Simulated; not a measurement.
**YSi2: biaxial strain in the a-b plane**

An exercise on one series of results from a longer session: the logs are not shown, and one member is left open.

Method: DFT PBEsol, scalar-relativistic, plane waves, PAW.

3 further runs of the same task are left out: 3 set aside as unsound or not needed.

## The structure to begin with

Symmetry: P6/mmm, No. 191, hexagonal system. Conventional cell: a = 4.062 Å, b = 4.062 Å, c = 3.902 Å, α = 90.00°, β = 90.00°, γ = 120.00°. Y (site symmetry 6/mmm) is surrounded by 12 Si at 3.05 Å. Si (site symmetry -6m2) is surrounded by 3 Si at 2.35 Å and 6 Y at 3.05 Å.

As a file:

```cif
data_structure
_symmetry_space_group_name_H-M 'P 1'
_symmetry_Int_Tables_number 1
_cell_length_a 4.0625
_cell_length_b 4.0625
_cell_length_c 3.9024
_cell_angle_alpha 90.000
_cell_angle_beta 90.000
_cell_angle_gamma 120.000
_cell_volume 55.78
loop_
_atom_site_label
_atom_site_type_symbol
_atom_site_fract_x
_atom_site_fract_y
_atom_site_fract_z
_atom_site_occupancy
Y1 Y 0.00000 0.00000 0.00000 1
Si1 Si 0.33333 0.66667 0.50000 1
Si2 Si 0.66667 0.33333 0.50000 1
```

This cell was relaxed beforehand with the same method: volume 18.59 Å³/atom, gap on the mesh none (metal).

The unstrained cell comes from an earlier run at this level (3 atoms, E(σ→0) -5039.9155 eV, gap none (metal)).

Set-up of the first run:

Contents of input.yaml:

```yaml
crystal:
  lattice:
    - [4.0218705225, 0.0, 0.0]
    - [-2.0109352613, 3.4830420432, 0.0]
    - [0.0, 0.0, 3.9257943055]
  atoms:
    - { symbol: "Y", position: [0.0, 0.0, 0.0] }
    - { symbol: Si, position: [0.3333333333, 0.6666666667, 0.5] }
    - { symbol: Si, position: [0.6666666667, 0.3333333333, 0.5] }
basis:
  ecutwfc: 420
kpoints:
  mp_grid: { grid: [12, 12, 14] }
hamiltonian:
  xc: pbesol
scf:
  occupations: { method: gaussian, width: 0.1 }
output:
  forces: true
  stress: true
  eigenvalues: true
relax:
  adjacent_minimum: "off"
  f_tol: 0.008
  max_steps: 40
  cell: { stress_tol: 0.015, fix: [a, b, gamma] }
```

The run is started by

```
$ dft run input.yaml --threads 1 --pin off --max-ram 2560MiB --backend cpu --events-out ev --progress --plain --runs-dir out
```

Steps of the session up to this table: The cell strained by -1.0 %; At +1.0 %; The cell strained by -2.0 %; Strain +2.0 %; The cell strained by -3.0 %; The cell strained by +3.0 %.

One of the session's tables, all rows but one given; the rest of the session is left out.

Lengths are those of the vectors of the cell that was run; stresses in GPa:

| strain (%) | ΔE (meV/atom) | a (Å) | b (Å) | c (Å) |
| --- | --- | --- | --- | --- |
| -3.0 | 24.0 | 3.941 | 3.941 | 3.995 |
| -2.0 | ? | ? | ? | ? |
| -1.0 | 2.3 | 4.022 | 4.022 | 3.933 |
| +0.0 | 0.0 | 4.062 | 4.062 | 3.902 |
| +1.0 | 2.2 | 4.103 | 4.103 | 3.869 |
| +2.0 | 7.9 | 4.144 | 4.144 | 3.831 |
| +3.0 | 17.1 | 4.184 | 4.184 | 3.798 |

Estimate the missing values for strain (%) = -2.0.

Worked estimate for «ΔE (meV/atom)». A straight line through the neighbours (-3.0, 24.0) and (-1.0, 2.3) gives 24.0 + (2.3 − 24.0) × (-2.0 + 3.0) / (-1.0 + 3.0) = 13.2; a parabola fitted to 3 rows on both sides gives 10.3.

The run gave: ΔE (meV/atom): 10.1; a (Å): 3.981; b (Å): 3.981; c (Å): 3.961. In «ΔE (meV/atom)» the line misses by +3.1 and the parabola by +0.2.

ΔE is over the unstrained cell. Stress in GPa, positive in compression, on the Cartesian axes of the input. 

Wall time of the runs with 3 atoms in the input: PBEsol single point, 5.1 s; PBEsol cell relaxation (7 runs), 21 to 43 s each. They ran on one thread of Arm Neoverse N1 or Arm Neoverse V2. This isn't a like-for-like benchmark. The hosts were shared, so the times are rough. The program was a development build.
